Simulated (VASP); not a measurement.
Input of a VASP 6.6.1 run:

File INCAR:

```
ALGO = Fast
EDIFF = 1E-6
ENCUT = 520
GGA = PE
ISIF = 2
ISMEAR = 0
LASPH = True
LCHARG = True
LELF = True
LREAL = False
LVHAR = True
LWAVE = False
NBANDS = 26
NELM = 100
PREC = Accurate
SIGMA = 0.1
```

File KPOINTS:

```
k-points
0
Gamma
  12 12 6
```

The input POSCAR:

```
InAs
1.0
    4.3714143843      0.0000000000      0.0000000000
   -2.1857071922      3.7857559073      0.0000000000
    0.0000000000      0.0000000000      7.4001250427
In As
2 2
Direct
    0.6666666700      0.3333333300      0.5358551116
    0.3333333300      0.6666666700      0.0358551116
    0.6666666700      0.3333333300      0.8396448884
    0.3333333300      0.6666666700      0.3396448884
```

Potentials or basis: VASP PAW PBE potentials, release 64 (In_d, As).

Command:

```console
$ cat potpaw_PBE.64/In_d/POTCAR potpaw_PBE.64/As/POTCAR > POTCAR
$ mpirun -np 1 vasp_std > vasp.out
```

Question: Predict the pressure.

Answer: 4.3 GPa.

Question: Estimate the band gap on the k mesh.

Answer: None (metal or under the smearing width).

Question: Predict the largest force.

Answer: 5.968 eV/Å.

Forces in eV/Å, atoms in the order of the input:
```
In   0.000  0.000 -5.968
In   0.000  0.000 -5.968
As   0.000  0.000  5.968
As   0.000  0.000  5.968
```

Caveat: forces of over 1 eV/Å show positions far from the minimum, so gaps and moduli don't describe the material at rest.

Run time: the PBE single point behind this (4 atoms in its input) needed 5 min of wall time on one MPI rank of Intel Xeon Platinum 8488C (Sapphire Rapids). The host was shared, so the time is rough.
